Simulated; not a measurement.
**Zr3Sn: input and output**

input.yaml

```yaml
crystal:
  lattice:
    - [5.640242, 0.0, 0.0]
    - [0.0, 5.640242, 0.0]
    - [0.0, 0.0, 5.640242]
  atoms:
    - { symbol: Sn, position: [0.0, 0.0, 0.0] }
    - { symbol: Sn, position: [0.5, 0.5, 0.5] }
    - { symbol: Zr, position: [0.25, 0.0, 0.5] }
    - { symbol: Zr, position: [0.5, 0.75, 0.0] }
    - { symbol: Zr, position: [0.75, 0.0, 0.5] }
    - { symbol: Zr, position: [0.5, 0.25, 0.0] }
    - { symbol: Zr, position: [0.0, 0.5, 0.75] }
    - { symbol: Zr, position: [0.0, 0.5, 0.25] }
  symmetry: { tolerance: 0.0003 }
kpoints:
  mp_grid: { grid: [6, 6, 6], shift: [0, 0, 0] }
  band_path:
    path:
      - [0.0, 0.0, 0.0]
      - [0.0, 0.5, 0.0]
      - [0.5, 0.5, 0.0]
      - [0.0, 0.0, 0.0]
      - [0.5, 0.5, 0.5]
      - [0.0, 0.5, 0.0]
      - [0.5, 0.5, 0.5]
      - [0.5, 0.5, 0.0]
    npoints: 8
magnetization:
  spin_polarized: false
scf:
  occupations: { method: fermi_dirac }
  lower_state_search: "off"
  max_iter: 200
hamiltonian:
  pseudopotentials: { kind: paw }
  xc: pbe
basis:
  ecutwfc: 420
  fft_grid_basis: typed
output:
  forces: true
  stress: true
  eigenvalues: true
  bader: true
  populations: true
  elf: true
  write_potential: true
  volumetric_format: npy
  dos:
    e_range: [-12, 8]
    de: 0.05
    projected: { site_lists: { Sn: [Sn], Zr: [Zr] } }
checkpoint:
  read: saved_state
```

The run starts from an earlier solution of this cell. 

Parts of the output:

```
Free energy (F): -37154.5306 eV
Harris-Foulkes:  -37154.5306 eV  (|F-HF|=8.70e-9)
Internal energy: -37154.1617 eV  (E = F + TS)
E sigma→0 (E₀):  -37154.3462 eV
Entropy (-TS):   -0.3689 eV (-46.118 meV/atom)
Fermi energy:    14.2380 eV
--- Per-component energies (eV) ---
  E_band       = -617.2877
  E_kinetic    = 2379.5222
  E_local      = -5117.7074  (includes V_loc(G=0)·N_el)
  E_nonlocal   = 420.8620
  E_hartree    = 2123.0044
  E_xc         = -1735.8458
  E_vxc        = -1339.8453  (∫ρ·V_xc dr)
  E_paw        = -26005.2700  (= ΣΔE_a)
  E_vpaw       = -1206.1284  (= ΣTr[D̂ρ^β])
  E_aug_tail   = 0.0001  (compensation charges beyond the density's cutoff)
  E_ewald      = -9218.7273
  E_smearing   = -0.3689  (= −TS)
--- Stress (GPa, compression-positive) ---
        0.1389       0.0000       0.0000
        0.0000       0.1389       0.0000
        0.0000       0.0000       0.1389
  P = ⅓ Tr σ = 0.1389 GPa (1.389 kbar)
--- Bader charges: 8 sites ---
  site symbol  charge [e]  shift [e]
     0     Sn     -1.4834     0.0000
     1     Sn     -1.4835     0.0000
     2     Zr      0.4945     0.0000
     3     Zr      0.4945     0.0000
     4     Zr      0.4945     0.0000
     5     Zr      0.4945     0.0000
     6     Zr      0.4945     0.0000
     7     Zr      0.4945     0.0000
```

Origin: a database entry at a rescaled volume. Caveats: many states at the Fermi level without spin polarisation, so a magnetic state may lie lower.

Timing: the run behind this (8 atoms in its input) took 2.6 min (wall time) on one thread (processor not recorded). The program was a development build.
